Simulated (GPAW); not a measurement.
Set up this calculation in GPAW 26.7.0, as an ASE script.

```yaml
Task: relaxation of cell and atoms
Functional: PBEsol
Dispersion: D3(BJ)+ATM
Potentials_or_basis: PAW data sets generated in the run's folder for this functional
Cutoff: 600 eV
Basis: pw
k_mesh: 7 × 7 × 7
Occupations: fermi-dirac, width 0.05 eV
Spin: no spin polarisation
Maxiter: 150
Optimizer: BFGS
Fmax: 0.02 eV/Å
Max_steps: 60
Convergence: density=1e-05 forces=0.0001
```

Crystal: Ta3Ru.

```
CELL_PARAMETERS angstrom
0.00000 3.21829 3.21829
3.21829 0.00000 3.21829
3.21829 3.21829 0.00000
ATOMIC_POSITIONS crystal
Ta 0.50000 0.50000 0.50000
Ta 0.75000 0.75000 0.75000
Ta 0.25000 0.25000 0.25000
Ru 0.00000 0.00000 0.00000
```

The cell comes from a database or a generator and needn't be the stable form of this composition.

These files were run (other wordings do the same):

run.py

```python
from ase import Atoms
from ase.calculators.mixing import SumCalculator
from ase.filters import FrechetCellFilter
from ase.io import write
from ase.optimize import BFGS
from dftd3.ase import DFTD3
from gpaw import GPAW, PW, setup_paths

setup_paths.insert(0, '.')

atoms = Atoms(['Ta', 'Ta', 'Ta', 'Ru'],
              cell=[[0.0, 3.21828661, 3.21828661],
                    [3.21828661, 0.0, 3.21828661],
                    [3.21828661, 3.21828661, 0.0]],
              scaled_positions=[[0.5, 0.5, 0.5],
                                [0.75, 0.75, 0.75],
                                [0.25, 0.25, 0.25],
                                [0.0, 0.0, 0.0]],
              pbc=True)

calc = GPAW(mode=PW(600),
            xc='PBEsol',
            kpts={'size': (7, 7, 7), 'gamma': True},
            occupations={'name': 'fermi-dirac', 'width': 0.05},
            nbands=49,
            convergence={'density': 1e-05, 'forces': 0.0001},
            maxiter=150,
            txt='gpaw.txt')
atoms.calc = SumCalculator([calc, DFTD3(damping='d3bj', params_tweaks=dict(method='pbesol', atm=True))])
opt = BFGS(FrechetCellFilter(atoms), trajectory='relax.traj', logfile='-')
done = opt.run(fmax=0.02, steps=60)
calc.write('gs.gpw')
write('result.traj', atoms)
print('Converged:', done)
print('Cell:', atoms.cell.cellpar().round(4))
print('Volume:', round(atoms.get_volume(), 4))
print(atoms.get_scaled_positions().round(5))
```

Potentials or basis: PAW data sets generated in the run's folder for this functional, pw.

Run with:

```console
$ gpaw-setup -f PBEsol Ru Ta
$ OMP_NUM_THREADS=1 python run.py
```

It gave:

- Relaxed volume: 15.96 Å³/atom
- Relaxed cell: a = 4.486 Å, b = 4.486 Å, c = 4.486 Å, α = 60.00°, β = 60.00°, γ = 60.00°
- Space group after relaxing (to 0.05 Å): Fm-3m (No. 225)
- Energy gained by relaxing: 23.0 meV/atom
- Ionic steps: 4
- Pressure after relaxing: 0.0 GPa
- Band gap on the k mesh: none (metal or under the smearing width)
- Dispersion energy per atom: -0.654 eV

Caveat: the real-space grid changes only in steps as the cell moves; pairwise dispersion overbinds metals, which lowers pressure and volume.

Run time: 2.9 min on 1 thread of Arm Neoverse V2, with other jobs on the host, peak memory 0.26 GiB.
